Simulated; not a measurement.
Stiffness of ZrIr from strained cells

```yaml
crystal:
  lattice:
    - [3.31800, 0.00000, 0.00000]
    - [0.00000, 3.31800, 0.00000]
    - [0.00000, 0.00000, 3.31800]
  atoms:
    - { symbol: Zr, position: [0.50000, 0.50000, 0.50000] }
    - { symbol: Ir, position: [0.00000, 0.00000, 0.00000] }
```

Atoms are numbered in the order listed.

The cell is COD entry 1523583, as deposited and not checked against the literature; nothing was relaxed.

Spin polarisation is left out, and whether a magnetic state lies lower isn't shown here.

No spin–orbit coupling, which matters for the heavy atoms here.

All numbers below come from an electronic-structure code, DFT, PBE, all-electron LAPW, scalar-relativistic.

Sampling and basis: a Γ-centred 10×10×10 k mesh, Fermi–Dirac smearing of 0.05 eV, basis error target 0.25 meV/atom, no spin polarisation.

The unstrained cell is at -2.16 GPa. Large strains and very small stresses are left out. Each strain is applied once, with fractional coordinates held (clamped ions), and σ below is the change of stress, positive in tension. One finite strain gives stress–strain coefficients at this pressure with an error of the order of the strain times third-order constants, a few per cent for each per cent of strain. In a metal the k mesh adds noise of tens of per cent to soft shears.

Task: With x and y strained by +2 %, z held, the run gives σxx = 6.73 GPa, σzz = 6.13 GPa and εxx = εyy = 0.0200. Which stiffness follows?

Result: C12 = σzz/(2εxx) = 153 GPa and C11 + C12 = σxx/εxx = 337 GPa.

Task: With xy engineering shear strain of +1 %, the run gives σxy = 0.54 GPa and γxy = 2εxy = 0.0100. Which stiffness follows?

Result: C44 (clamped ions) = σxy/γxy = 54 GPa.

Task: What do those two numbers (x and y strained by +2 %, z held) give for C11, and is the cell stable to tetragonal shear?

Result: C11 = 337 − 153 = 184 GPa and C11 − C12 = 31 GPa: too near zero for one strain to settle the sign.

Time and hardware: 3 timed runs behind this (inputs of 2 atoms) took 41 s to 1.8 min of wall time each, on one thread of Arm Neoverse V1 (where recorded). Launch command of the longest: `dft run input.yaml --threads 1 --pin off --max-ram 2048MiB --backend cpu --events-out ev --progress --plain --runs-dir out`. Some hosts were shared, so the times are rough. The program was a development build.
